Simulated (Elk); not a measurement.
**BePd: a single-point run**

The task is a single-point run on BePd.

Computed with Elk 11.2.3 (patched build) (DFT, LDA (Perdew-Wang), all-electron APW+lo, Dirac cores, scalar-relativistic bands; ground state, unless a step's input says otherwise).

**1. The starting structure**

It takes space group Pm-3m (No. 221, cubic). The conventional cell has a = 2.813 Å, b = 2.813 Å, c = 2.813 Å, α = 90.00°, β = 90.00°, γ = 90.00°. Be (site symmetry m-3m) has 8 Pd at 2.44 Å as nearest neighbours. Around Pd (site symmetry m-3m) lie 8 Be at 2.44 Å.

Coordinates:

```
Be Pd
1.0
     2.81300    0.00000    0.00000
     0.00000    2.81300    0.00000
     0.00000    0.00000    2.81300
Be Pd
1 1
Direct
  0.00000 0.00000 0.00000
  0.50000 0.50000 0.50000
```

**2. The calculation**

Contents of elk.in:

```
tasks
  0

xctype
  3

rgkmax
  7.5

gmaxvr
  14.0

lmaxapw
  9

lmaxo
  7

lmaxi
  2

nrmtscf
  1.5

lradstp
  4

nempty
  5

epspot
  1e-06

epsengy
  0.0001

maxscl
  60

swidth
  0.001

sppath
  './'

avec
  5.31579958857 0.00000000000 0.00000000000
  0.00000000000 5.31579958857 0.00000000000
  0.00000000000 0.00000000000 5.31579958857

atoms
  2
  'Be.in'
  1
  0.000000000000 0.000000000000 0.000000000000   0.000 0.000 0.000
  'Pd.in'
  1
  0.500000000000 0.500000000000 0.500000000000   0.000 0.000 0.000

ngrid
  10 10 10
```

Started as:

```sh
$ OMP_NUM_THREADS=1 elk
```

Standard output:

```text
┌─────────────────────────────────┐
│ Elk code version 11.2.3 started │
└─────────────────────────────────┘

Error(readinput): invalid block name : ngrid
```

It took 0.01 s on 1 thread of Arm Neoverse V1, shared host; peak memory 0.04 GiB.

**3. Diagnosis**

The program refused the input before any cycle. Its message: «Error(readinput): invalid block name : ngrid  »

The parser met a name that isn't among its keywords: a slip in spelling.

As a rule, write the keyword in its listed form.

**4. The mended run**

Changes to elk.in since step 2:

```diff
@@ -37,3 +37,3 @@
 maxscl
-  60
+  150
 
@@ -59,3 +59,3 @@
 
-ngrid
+ngridk
   10 10 10
```

Started as:

```sh
$ OMP_NUM_THREADS=1 elk
```

The main lines of its log:

```text
┌─────────────────────────┐
│ Elk code version 11.2.3 │
└─────────────────────────┘

All units are atomic (Hartree, Bohr, etc.)

┌─────────────────────────────────────────────────┐
│ Ground-state run starting from atomic densities │
└─────────────────────────────────────────────────┘

Lattice vectors :
   5.315799589       0.000000000       0.000000000
   0.000000000       5.315799589       0.000000000
   0.000000000       0.000000000       5.315799589

Reciprocal lattice vectors :
   1.181983106       0.000000000       0.000000000
   0.000000000       1.181983106       0.000000000
   0.000000000       0.000000000       1.181983106

Unit cell volume      :    150.2124043
Brillouin zone volume :    1.651329759

Muffin-tin inner radius fraction :   0.1000000000E-01

Nuclei treated as point charges

Species : 1 (Be)
 parameters loaded from : Be.in
 name : beryllium
 nuclear charge    :   -4.000000000
 electronic charge :    4.000000000
 atomic mass :    16428.20280
[... 154 lines left out ...]
 exchange                    :     -137.55086852030
 correlation                 :     -4.6094873544769
 electron entropic           :    -0.10485033314123E-03
 total energy                :     -5056.9885552059

Density of states at Fermi energy :    35.15856173
 (states/Hartree/unit cell)

Estimated indirect band gap :   0.4559949214E-03
 from k-point 11 to k-point 6
Estimated direct band gap   :   0.2389047343E-01
 at k-point 43

Charges :
 core                        :    30.00000000
 valence                     :    20.00000000
 interstitial                :    2.449541152
 muffin-tins (core leakage)
  species : 1 (Be)
   atom 1                    :    2.642307196     (  0.2061332287E-02)
  species : 2 (Pd)
   atom 1                    :    44.90815165     ( -0.2320567457E-05)
 total in muffin-tins        :    47.55045885
 total calculated charge     :    49.99699351
 total charge                :    50.00000000
 error                       :   0.3006490664E-02

┌──────────────────────────────┐
│ Self-consistent loop stopped │
└──────────────────────────────┘

Warning : core states of species 1 leak from the muffin-tin :   0.2061332287E-02

Wrote STATE.OUT
```

Run time: 11 s. Hardware: 1 thread of Arm Neoverse V1, shared host; peak memory 0.05 GiB.

**5. Summary of results**

| quantity | value |
| --- | --- |
| first try | refused |
| cause | a misspelt key |
| second try | converged, 14 SCF cycles |
| total energy | -137607.6676 eV |

In words: The mended input goes through in 14 SCF cycles.
